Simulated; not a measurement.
## BeCo: which magnetic state is lowest?

Level of theory: DFT PBE, scalar-relativistic, plane waves, PAW.

```yaml
crystal:
  lattice:
    - [2.60600, 0.00000, 0.00000]
    - [0.00000, 2.60600, 0.00000]
    - [0.00000, 0.00000, 2.60600]
  atoms:
    - { symbol: Be, position: [0.00000, 0.00000, 0.00000] }
    - { symbol: Co, position: [0.50000, 0.50000, 0.50000] }
```

The plane-wave cutoff is 420 eV. The Γ-centred k-mesh is 16×16×16 and the occupation rule is Gaussian smearing, 0.1 eV. The list of starting moments (μB, in atom order) is 0 3 and the check for lower electronic states after the SCF is off.

Each order was relaxed in cell and atoms. Site moments are spin moments in atom-centred spheres that scale with the neighbour distance. The states are those that the runs reached from these starts; a lower one can exist. No antiferromagnetic start is among these.

Task: Starts tried: no spin; ferromagnetic. Which state comes out lowest, and what are the moments?

Result: The lowest state is ferromagnetic, reached from the start “ferromagnetic”, with site moments (μB) Co +0.43.

```
        start ends energy above lowest (meV/atom) site moments (μB) gap on mesh (eV) volume (Å³/atom)
      no spin non-magnetic                            5.05     none over 0.05             metal              8.70
ferromagnetic ferromagnetic                            0.00           Co +0.43             metal              8.72
```

Cost: 2 runs of about 0.55 core-minutes in all, on Arm Neoverse V2 (shared hosts).